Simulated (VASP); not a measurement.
Write the native input for VASP 6.6.1 that does the following.

```yaml
Task: single point
Functional: r2SCAN
Potentials_or_basis: VASP PAW PBE potentials, release 64 (As, Ga_d)
Cutoff: 900 eV
k_mesh: 13 × 13 × 13
Occupations: gaussian, width 0.05 eV
Spin: no spin polarisation
Further_INCAR_settings: ADDGRID = False; ALGO = Normal; EDIFF = 1e-08; NBANDS = 16
```

The structure of GaAs lies in POSCAR:

```
GaAs
1.0
   -2.4780500000      2.6317040000      1.4848330000
    2.4780500000     -2.6317040000      1.4848330000
    2.4780500000      2.6317040000     -1.4848330000
As Ga
1 1
Direct
    0.9524160000      0.9524160000      0.0000000000
    0.6020630000      0.1020630000      0.5000000000
```

Measurements of this composition are mostly on another form, of space group No. 216.

These files were run (other wordings do the same):

INCAR

```
ADDGRID  = F            
ALGO     = Normal         # electronic algorithm
EDIFF    = 1E-8           # SCF threshold, eV
ENCUT    = 900            # plane-wave cutoff, eV
ISIF     = 2              # what is computed and relaxed
ISMEAR   = 0              # smearing method
LASPH    = T              # aspherical terms in the spheres
LCHARG   = F              # write CHGCAR
LMIXTAU  = T            
LREAL    = F              # projectors in reciprocal space
LWAVE    = F              # write WAVECAR
METAGGA  = R2SCAN         # meta-GGA
NBANDS   = 16             # bands
NELM     = 100            # most SCF steps
PREC     = Accurate       # precision mode
SIGMA    = 0.05           # smearing width, eV
```

KPOINTS

```
k-points
0
Gamma
  13 13 13
```

Potentials or basis: VASP PAW PBE potentials, release 64 (As, Ga_d).

Run with:

```bash
$ cat potpaw_PBE.64/As/POTCAR potpaw_PBE.64/Ga_d/POTCAR > POTCAR
$ mpirun -np 1 vasp_std > vasp.out
```

Results of the run:

| Item | Value |
| --- | --- |
| Pressure | -2.5 GPa |
| Largest force | 0.057 eV/Å |
| Band gap on the k mesh | none (metal or under the smearing width) |

Caveat: the PAW data sets were made with another functional, which shifts forces and pressure a little.

Run time: 22 min on 1 thread of Intel(R) Xeon(R) 6975P-C (Granite Rapids), with other jobs on the host, peak memory 0.65 GiB.
